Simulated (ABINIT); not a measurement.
BiO:

```
Bi O
1.0
     1.99990    1.15464    3.12233
    -1.99990    1.15464    3.12233
     0.00000   -2.30928    3.12233
Bi O
1 1
Direct
  0.00727 0.00727 0.00727
  0.26773 0.26773 0.26773
```

The cell comes from a database or a generator and needn't be the stable form of this composition.

Base run:

* Program: ABINIT 10.8.3 (patched build)
* Functional: LDA
* Potentials or basis: JTH PAW PBE v2.0
* Cutoff: 762 eV
* k mesh: 8 × 8 × 8
* Occupations: fermi-dirac, width 0.05 eV
* Spin: no spin polarisation

Its results: band gap on the k mesh none (metal or under the smearing width); pressure -5.4 GPa; largest force 0.045 eV/Å.

**Question.** The run is repeated on the same cell with these changes: functional from LDA to AM05. What comes out?

**Answer.** Band gap on the k mesh none (metal or under the smearing width); pressure -2.9 GPa; largest force 0.030 eV/Å.

AM05 binds less tightly than LDA, so the same cell stands under more pressure.

Caveats: the PAW data sets were made with another functional, which shifts forces and pressure a little; spin-orbit coupling is left out, which moves the levels of the heavy elements; an odd number of electrons without spin polarisation forces a metal; a magnetic or distorted state may lie lower.

Wall time of the runs with 2 atoms in the input: LDA single point, 1.7 min; AM05 single point, 2 min. They ran on one thread of Arm Neoverse V1. Launch command: `abinit run.abi > log 2>&1`. The times give a sense of scale, and aren't a controlled comparison. The hosts were shared, so the times are rough.
